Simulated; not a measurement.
Crystal: BiAu2 (Maldonite).

```
Bi Au
1.0
     0.00000    3.97100    3.97100
     3.97100    0.00000    3.97100
     3.97100    3.97100    0.00000
Bi Au
2 4
Direct
  0.75000 0.75000 0.75000
  0.50000 0.50000 0.50000
  0.12500 0.62500 0.12500
  0.12500 0.12500 0.62500
  0.62500 0.12500 0.12500
  0.12500 0.12500 0.12500
```

- Program: an electronic-structure code
- Task: single point
- Functional: PBEsol
- Potentials or basis: built-in PAW
- Cutoff: 420 eV (not typed: the program's choice for these potentials)
- k mesh: 6 × 6 × 6
- Occupations: fermi-dirac, width 0.05 eV
- Spin: no spin polarisation

On this cell: pressure 0.2 GPa; largest force zero by symmetry; band gap on the k mesh none (metal or under the smearing width).

The same run follows on a disturbed copy (atoms moved at random, drawn with an rms of 0.05 Å):

```xyz
6
Lattice="0.0000 3.9710 3.9710 3.9710 0.0000 3.9710 3.9710 3.9710 0.0000" Properties=species:S:1:pos:R:3 pbc="T T T"
Bi    5.9873    5.9302    5.9691
Bi    3.9729    3.9854    3.9609
Au    2.9714    1.0027    2.9805
Au    2.9559    3.0092    1.0069
Au    0.9980    2.9761    3.0027
Au    0.9956    0.9736    1.0007
```

Task: What does the disturbed cell give?

Result: The energy (extrapolated to zero smearing) moves by +1.3 meV/atom; pressure 0.2 GPa; largest force 0.172 eV/Å; band gap on the k mesh none (metal or under the smearing width).

Forces in eV/Å, atoms in the order of the input:
```
Bi  -0.074  0.078  0.002
Bi   0.005 -0.033  0.066
Au   0.134 -0.045 -0.014
Au  -0.002 -0.136 -0.035
Au  -0.117 -0.025 -0.050
Au   0.055  0.160  0.031
```

Stress tensor (GPa, compression positive):
```
 0.23 -0.10  0.17
-0.10  0.22 -0.11
 0.17 -0.11  0.23
```

Caveats: spin-orbit coupling is left out, which moves the levels of the heavy elements; the PAW data sets come from PBE, with cores solved anew for the run's functional, which leaves a small shift of forces and pressure.

Cost: of two timed runs behind this (PBEsol single point; inputs of 6 atoms), the shorter took 11 s of wall time and the longer 1.8 min, on one thread of Intel Xeon at 2.3 GHz. Launch command: `dft run input.yaml --threads 1 --pin off --max-ram 3584MiB --backend cpu --events-out ev --progress --plain --runs-dir out`. The hosts were shared, and the program was a development build.
